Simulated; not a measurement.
# ZnIn₂S₄: Electric field gradients

The cell is a computed structure from the Materials Project (it need not be an observed phase).

Space group P-3m1 (No. 164); a = 3.9236, c = 26.6088 Å, γ = 120.00°.

| site | Wyckoff | site symmetry | x | y | z |
| --- | --- | --- | --- | --- | --- |
| Zn | 2d | 3m. | 0.3333 | 0.6667 | 0.5784 |
| In3 | 2d | 3m. | 0.3333 | 0.6667 | 0.1061 |
| In5 | 2c | 3m. | 0.0000 | 0.0000 | 0.7424 |
| S7 | 2d | 3m. | 0.6667 | 0.3333 | 0.5718 |
| S8 | 2d | 3m. | 0.3333 | 0.6667 | 0.1967 |
| S9 | 2d | 3m. | 0.6667 | 0.3333 | 0.0633 |
| S12 | 2d | 3m. | 0.6667 | 0.3333 | 0.3031 |

One atom of each set is listed.

The numbers come from a DFT calculation (PBE, plane waves and PAW, scalar-relativistic, 420 eV cutoff, Γ-centred 10×10×2 k-points, Fermi–Dirac smearing 0.05 eV).

C_Q = eQV_zz/h, which is 24.18 MHz for Q = 1 b and V_zz = 10²¹ V/m²; η = (V_xx − V_yy)/V_zz.

⁶⁷Zn: I = 5/2, Q = 122.0 mb; ¹¹⁵In: I = 9/2, Q = 772.0 mb; 33S: I = 3/2, Q = -69.40 mb. Nuclear quadrupole moments: year-2017 set (Pyykkö).

Task: Which values are expected at the nuclei?

Result: 

```json
{"site": "Zn", "atoms": "2", "first shell": "3 S at 2.27 Å; also 1 S at 3.16 Å", "V_xx, V_yy, V_zz (10²¹ V/m²)": "-5.86, -5.86, 11.71", "η": "0.00", "C_Q (MHz)": "34.6"}
{"site": "In3", "atoms": "2", "first shell": "4 S at 2.41–2.54 Å", "V_xx, V_yy, V_zz (10²¹ V/m²)": "4.72, 4.72, -9.45", "η": "0.00", "C_Q (MHz)": "-176"}
{"site": "In5", "atoms": "2", "first shell": "6 S at 2.57–2.78 Å", "V_xx, V_yy, V_zz (10²¹ V/m²)": "-3.77, -3.77, 7.53", "η": "0.00", "C_Q (MHz)": "141"}
{"site": "S7", "atoms": "2", "first shell": "3 Zn at 2.27 Å", "V_xx, V_yy, V_zz (10²¹ V/m²)": "5.36, 5.36, -10.71", "η": "0.00", "C_Q (MHz)": "18.0"}
{"site": "S8", "atoms": "2", "first shell": "4 In at 2.41–2.78 Å", "V_xx, V_yy, V_zz (10²¹ V/m²)": "-6.01, -6.01, 12.03", "η": "0.00", "C_Q (MHz)": "-20.2"}
{"site": "S9", "atoms": "2", "first shell": "3 In at 2.54 Å", "V_xx, V_yy, V_zz (10²¹ V/m²)": "2.97, 2.97, -5.93", "η": "0.00", "C_Q (MHz)": "9.96"}
{"site": "S12", "atoms": "2", "first shell": "3 In at 2.57 Å; also 1 Zn at 3.16 Å", "V_xx, V_yy, V_zz (10²¹ V/m²)": "2.37, 2.37, -4.74", "η": "0.00", "C_Q (MHz)": "7.95"}
```

An axis of threefold or higher order runs through Zn, In3, In5, S7, S8 and S9 and others, so V_zz lies along it and η is zero.

With no gap above 0.1 eV, as in a metal, the gradients can converge slowly in k. Without spin–orbit coupling (the program notes it for In) the gradients can shift by some per cent, and by up to a factor of two, as the program warns. Semilocal functionals make gaps too small and can close them, so the real compound need not be a metal.

The run took 69 s of wall time (69 s of CPU time) and 0.92 GiB at its peak, on 1 thread of Arm Neoverse V2 (aarch64; 8 cores open to the job, memory cap 2.5 GiB, no GPU), a shared host with a load of 1.0 a core.
